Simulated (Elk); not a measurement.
**What a change of settings does: SrGa₂**

First run: DFT, PBE, all-electron APW+lo, Dirac cores, scalar-relativistic bands (Elk 11.2.3 with local patches).

Command: `OMP_NUM_THREADS=1 elk` It took 18 s on 1 thread of Intel(R) Xeon(R) Platinum 8488C (Sapphire Rapids) (shared host), peak memory 0.07 GiB.

```
tasks
  0

xctype
  20

rgkmax
  7.0

gmaxvr
  12.0

lmaxapw
  8

lmaxo
  6

lmaxi
  3

nrmtscf
  1.5

nempty
  5

epspot
  1e-06

epsengy
  1e-05

maxscl
  120

lradstp
  4

swidth
  0.003

sppath
  './'

avec
  8.14067314431 0.00000000000 0.00000000000
  -4.07033657216 7.05002974687 0.00000000000
  0.00000000000 0.00000000000 9.07171395724

atoms
  2
  'Sr.in'
  1
  0.000000000000 0.000000000000 0.000000000000   0.000 0.000 0.000
  'Ga.in'
  2
  0.333333333000 0.666666667000 0.500000000000   0.000 0.000 0.000
  0.666666667000 0.333333333000 0.500000000000   0.000 0.000 0.000

ngridk
  7 7 6
```

The cell is Materials Project entry mp-182, used as a structure alone.

It converges in 17 loops, with a charge error of 0.0037 e.

The input is then changed:

```diff
# blocks are written on one line here
-gmaxvr: 12.0
+gmaxvr: 12
-nrmtscf: 1.5
-nempty: 5
+nrmtscf: 1
+nempty: 3
```

Task: What does the second run give?

Result: It converges in 17 loops, with a total energy (smearing term included) 0.0 meV/atom against the first run's, with a charge error of 0.0038 e.
